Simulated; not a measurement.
**NaCaAsO4 — field gradients at the nuclei**

The cell is a computed structure from the Materials Project (it need not be an observed phase).

Space group Pnma (No. 62); a = 11.6332, b = 6.7475, c = 5.3176 Å.

| site | Wyckoff | site symmetry | x | y | z |
| --- | --- | --- | --- | --- | --- |
| Na | 4b | -1 | 0.5000 | 0.0000 | 0.0000 |
| Ca | 4c | .m. | 0.7194 | 0.7500 | 0.5057 |
| As | 4c | .m. | 0.4020 | 0.7500 | 0.4322 |
| O13 | 4c | .m. | 0.5399 | 0.7500 | 0.3148 |
| O17 | 4c | .m. | 0.3956 | 0.7500 | 0.7541 |
| O21 | 8d | 1 | 0.3315 | 0.5502 | 0.2949 |

One atom of each set is listed.

All values are calculated (DFT, PBE, plane waves and PAW, scalar-relativistic, 420 eV cutoff, Γ-centred 2×3×4 k-points, Fermi–Dirac smearing 0.02 eV), not measured.

Conventions: |V_zz| ≥ |V_yy| ≥ |V_xx|, η = (V_xx − V_yy)/V_zz, C_Q = eQV_zz/h.

23Na: I = 3/2, Q = 104.0 mb; Ca-43: I = 7/2, Q = -40.80 mb; ⁷⁵As: I = 3/2, Q = 311.0 mb; O-17: I = 5/2, Q = -25.58 mb. Nuclear quadrupole moments: year-2017 set (Pyykkö).

| site | atoms | first shell | V_zz (10²¹ V/m²) | η | C_Q (MHz) |
| --- | --- | --- | --- | --- | --- |
| Na | 4 | 6 O at 2.42–2.53 Å | 0.99 | 0.59 | 2.49 |
| Ca | 4 | 6 O at 2.32–2.46 Å | 2.69 | 0.00 | -2.66 |
| As | 4 | 4 O at 1.71–1.74 Å | -2.54 | 0.79 | -19.1 |
| O13 | 4 | 1 As at 1.72 Å; also 1 Ca at 2.32 Å, 2 Na at 2.42 Å | 13.15 | 0.05 | -8.13 |
| O17 | 4 | 1 As at 1.71 Å; also 1 Ca at 2.42 Å, 2 Na at 2.46 Å | 13.78 | 0.07 | -8.52 |
| O21 | 8 | 1 As at 1.74 Å; also 2 Ca at 2.36–2.46 Å, 1 Na at 2.53 Å | 12.43 | 0.04 | -7.69 |

At O13, O17 and O21 V_zz points along its bond to As (within 4°) in each case.

The largest force is 0.4 eV/Å, so the atoms aren't at the calculated equilibrium and relaxing them would move these values.

Run time: the run behind this (28 atoms in its input) took 39 s of wall time on one thread of Intel Xeon 6975P-C (Granite Rapids). Launch command: `dft run input.yaml --threads 1 --pin off --max-ram 2560MiB --backend cpu --events-out ev --progress --plain --runs-dir out`. The host was shared with other jobs. The program was a development build.
